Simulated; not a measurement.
## Response of MgTl to small distortions

```
CELL_PARAMETERS angstrom
3.63500 0.00000 0.00000
0.00000 3.63500 0.00000
0.00000 0.00000 3.63500
ATOMIC_POSITIONS crystal
Mg 0.00000 0.00000 0.00000
Tl 0.50000 0.50000 0.50000
```

Atoms are numbered in the order listed.

The cell is COD entry 1523145, as deposited and not checked against the literature; nothing was relaxed. It is an old determination, and later ones may differ.

No spin–orbit coupling, which matters for the heavy atoms here.

These are results of DFT, PBE, all-electron LAPW, scalar-relativistic, not measurements.

The runs use a Γ-centred 9×9×9 k mesh, Fermi–Dirac smearing of 0.05 eV, basis error target 0.5 meV/atom, no spin polarisation.

The unchanged cell is at 1.51 GPa, so energy changes include a term −P ΔV where the volume moves.

In a metal, stresses and small energies carry noise from the k mesh.

x, y and z are the Cartesian axes of the cell as listed; fractional coordinates follow a strain, and an engineering shear is twice the off-diagonal strain component.

One change gave: energy change -3 meV/atom; stress change (xx, yy, zz, yz, xz, xy) -0.70, -0.70, -1.00, 0.00, 0.00, 0.00 GPa, compression positive. Which change was it?
A. equal xy, yz and zx engineering shear strains of -3 %
B. x and y strained by +1 %, z held
C. atom 2 (Tl) moved by (0.0849, 0.0849, 0.0000) Å

B. For equal xy, yz and zx engineering shear strains of -3 %: energy change under 1 meV/atom; stress change (xx, yy, zz, yz, xz, xy) 0.05, 0.05, 0.05, 0.17, 0.17, 0.17 GPa, compression positive. For atom 2 (Tl) moved by (0.0849, 0.0849, 0.0000) Å: energy change +7 meV/atom; stress change (xx, yy, zz, yz, xz, xy) 0.10, 0.10, 0.23, 0.00, 0.00, 0.18 GPa, compression positive; change of the force on Tl2 (-0.155, -0.155, 0.000) eV/Å.

What force constant does this one finite step give for Tl2 along its displacement (all its periodic images move with it)?

k = −ΔF·u/|u|² = 1.83 eV/Å², so the force pulls the atom back.

Run times: 4 timed runs behind this (inputs of 2 atoms) took 13 to 35 s of wall time each, on one thread of Arm Neoverse V2 (where recorded). Launch command of the longest: `dft run input.yaml --threads 1 --pin off --max-ram 2048MiB --backend cpu --events-out ev --progress --plain --runs-dir out`. Some hosts were shared with other jobs. The program was a development build.
